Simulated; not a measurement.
**How much do the gradients of AlHO₂ depend on the method?**

Cell: a computed structure from the Materials Project (it need not be an observed phase), atoms as given.

```cif
data_AlHO2
_symmetry_space_group_name_H-M 'Pnma'
_symmetry_Int_Tables_number 62
_cell_length_a 12.3929
_cell_length_b 2.8885
_cell_length_c 3.7181
_cell_angle_alpha 90.000
_cell_angle_beta 90.000
_cell_angle_gamma 90.000
loop_
_atom_site_label
_atom_site_type_symbol
_atom_site_symmetry_multiplicity
_atom_site_Wyckoff_symbol
_atom_site_fract_x
_atom_site_fract_y
_atom_site_fract_z
Al Al 4 c 0.5681 0.2500 0.7511
H H 4 c 0.2252 0.7500 0.5759
O9 O 4 c 0.9607 0.7500 0.7512
O13 O 4 c 0.1685 0.7500 0.7589
```

One atom of each set is listed.

First run. The numbers come from a DFT calculation (PBE, plane waves and PAW, scalar-relativistic, 420 eV cutoff, Γ-centred 2×8×7 k-points, Fermi–Dirac smearing 0.02 eV).

| site | V_zz (10²¹ V/m²) | η |
| --- | --- | --- |
| Al | 0.62 | 0.79 |
| H | 3.92 | 0.02 |
| O9 | 2.22 | 0.04 |
| O13 | 11.32 | 0.56 |

Second run. The same atoms and settings, except that the functional is r2SCAN and the cutoff is 500 eV.

Task: What does the second run give?

Result: 

```json
{"site": "Al", "V_zz": "0.62", "η": "0.87", "change of V_zz": "0.00"}
{"site": "H", "V_zz": "3.84", "η": "0.03", "change of V_zz": "-0.08"}
{"site": "O9", "V_zz": "2.13", "η": "0.09", "change of V_zz": "-0.09"}
{"site": "O13", "V_zz": "11.74", "η": "0.53", "change of V_zz": "+0.42"}
```

The largest change of V_zz is on O13, from 11.32 to 11.74. In per cent, |V_zz| changes by -1 on Al, -2 on H, -4 to +4 on O (all sites that start above 0.5).

For the second run: At this cell the r2SCAN pressure is -6 GPa, so with r2SCAN the cell would shrink if it were relaxed. The entry's cell may itself be off. The largest force is 0.6 eV/Å, so the atoms aren't at the calculated equilibrium and relaxing them would move these values. With these PAW files V_zz is typically within 2 to 3 % of all-electron values, but misses above 10 % occur on Al.

Of two timed runs behind this (inputs of 16 atoms), the shorter took 19 s of wall time and the longer 42 s, on one thread of Arm Neoverse V2. Launch command: `dft run input.yaml --threads 1 --pin off --max-ram 2560MiB --backend cpu --events-out ev --progress --plain --runs-dir out`. The hosts were shared with other jobs. The program was a development build.
